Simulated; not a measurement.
## Sn₂Pt: strain energy, fitted

Sn₂Pt, Fm-3m, a = 6.455 Å. The structure is a COD entry; whether it is the stable form wasn't checked. The program: PBEsol, PAW, 420 eV, Γ-centred 8×8×6 mesh on 6 atoms, Gaussian smearing 0.10 eV; no spin polarisation. Series: biaxial strain in the a-b plane, c and atoms relaxed; x is the strain in per cent. The axes a, b, c are those of the computed cell (4.564, 4.564, 6.455 Å), along [1 1 0], [-1 1 0], [0 0 1] of the cell named above. y is the free energy over the unstrained cell, V0 = 22.415 Å³/atom.

```
x (%) y (meV/atom)
 -4.5             ?
 -3.0         18.23
 -1.5          3.41
  0.0          0.00
  1.5          6.43
  3.0         21.12
  4.5         42.18
```

**Question.** Fit y = c2 x² + c3 x³ to the other rows, turn c2 into a modulus, and predict the missing energy.

**Answer.** Least squares on the rows shown. y = 2.0878 x² + 0.0081130 x³. In eV per unit strain² c2 is 20.88; M is the biaxial modulus (E = M V0 ε²): 20.88 × 160.2 / (22.415) = 149 GPa. The unstrained cell keeps some stress along the strain, worth a slope of 0.80 meV/atom per %, which the form leaves out. With a term in x⁴ added, the coefficient of x² becomes 2.436, 17 % more, which shows how far this figure hangs on the form. At x = -4.5 the fit asked for gives 41.54 meV/atom. The run gave 44.42 meV/atom, so the fit is 2.88 meV/atom too low, 6.5 % of the span of the series, against an rms of 1.40 meV/atom on the fitted rows. The row lies outside the fitted range. With a term in x⁴ added, a fit to the same known rows predicts 31.99 meV/atom, further off still.

Spin–orbit coupling is left out, which can shift energies with elements as heavy as these.

Wall-clock times with 6 atoms in the input, where recorded: PBEsol single point, 36 s; PBEsol cell relaxation (6 runs), 2.1 to 3 min each. They ran on one thread of Arm Neoverse V1. Launch command: `dft run input.yaml --threads 1 --pin off --max-ram 2560MiB --backend cpu --events-out ev --progress --plain --runs-dir out`. The times give a sense of scale, and aren't a controlled comparison. The hosts were shared with other jobs. The program was a development build.
